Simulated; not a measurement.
# A point defect in Si

Method: DFT PBE, scalar-relativistic, plane waves, PAW. Settings: 420 eV cutoff, 2×2×2 k-mesh, shifted by half a step, Gaussian smearing of 0.02 eV, collinear spin in charge +1, -1 alone.

Host crystal, relaxed:

```yaml
crystal:
  lattice:
    - [3.85128, 0.00000, 0.00000]
    - [-1.92564, 3.33531, 0.00000]
    - [0.00000, 0.00000, 6.36502]
  atoms:
    - { symbol: Si, position: [0.33333, 0.66667, 0.06293] }
    - { symbol: Si, position: [0.66667, 0.33333, 0.56293] }
    - { symbol: Si, position: [0.33333, 0.66667, 0.43707] }
    - { symbol: Si, position: [0.66667, 0.33333, 0.93707] }
```

Supercell of 36 atoms, rows in host cell vectors: -1 1 -1; 2 1 -1; -1 -2 -1. Atoms relax at the host's cell from a start displaced at random by 0.06 Å near the defect, so other minima may exist. The cell is small, so energies carry finite-size errors of tenths of an eV. The host's Kohn–Sham gap is 0.45 eV. Atoms are taken from and returned to the elements' standard states. Charged cells are corrected for image charges with the computed static dielectric tensor (mean 13.0) and aligned with the host's potential at far atoms (alignment terms reach 0.10 eV). No band-filling term is added, and the Fermi level counts from the host's valence band top.

The defect is an interstitial at (0.000, 0.000, 0.000) of the host cell.

| charge | E_f at the valence band top (eV) | over the neutral state (eV) | moment (μB) | largest move (Å) | atoms near the site |
| --- | --- | --- | --- | --- | --- |
| +1 | 3.83 | 0.19 | 1.00 | 1.33 | 1 Si at 1.77 Å, 2 Si at 1.85 Å |
| 0 | 3.64 | 0.00 | 0.00 | 1.14 | 1 Si at 1.76 Å, 2 Si at 1.83 Å |
| -1 | 4.04 | 0.40 | 0.50 | 1.40 | 1 Si at 1.80 Å, 1 Si at 1.81 Å, 1 Si at 1.83 Å |

Among the charges computed the stable one is 0 at the valence band top, changing to -1 at 0.40 eV. In charge +1 the extra carrier would gain by moving to a band edge of the host, so it isn't bound in the gap. Other sites of the defect weren't tried. Fractional moments come from partly filled bands of the small cell.

Q: Which element is it? Judge by the nearest distance in charge 0 and covalent radii.
A. Sc
B. C
C. Hf
D. Os
E. Mg

A: B. The nearest neighbour is Si at 1.76 Å, and the summed covalent radii with Si are 1.87 Å for C, 2.86 Å for Hf, 2.52 Å for Mg, 2.55 Å for Os, 2.81 Å for Sc, so C fits best. Bonds can miss such sums by a tenth of an ångström or more.

This form isn't the element's structure at ambient conditions.

Cost: 6 of the runs behind this (inputs of 2 to 37 atoms) needed 1.4 s to 4.2 min of wall time each (median 37 s), on 1 to 4 threads of AMD EPYC 7R43 (Zen 3) or Intel Xeon 6975P-C (Granite Rapids), where recorded. Of these: PBE single point (36 atoms), 6.1 s on 4 threads; PBE relaxation (3 runs, 37 atoms), 68 s to 4.2 min each on 4 threads. Launch command of the longest: `dft run input.yaml --threads 4 --pin off --max-ram 10240MiB --backend cpu --events-out ev --progress --plain --runs-dir out`. Each time covers all that its run computed. Some machines were shared, so the times are rough. The program was a development build.
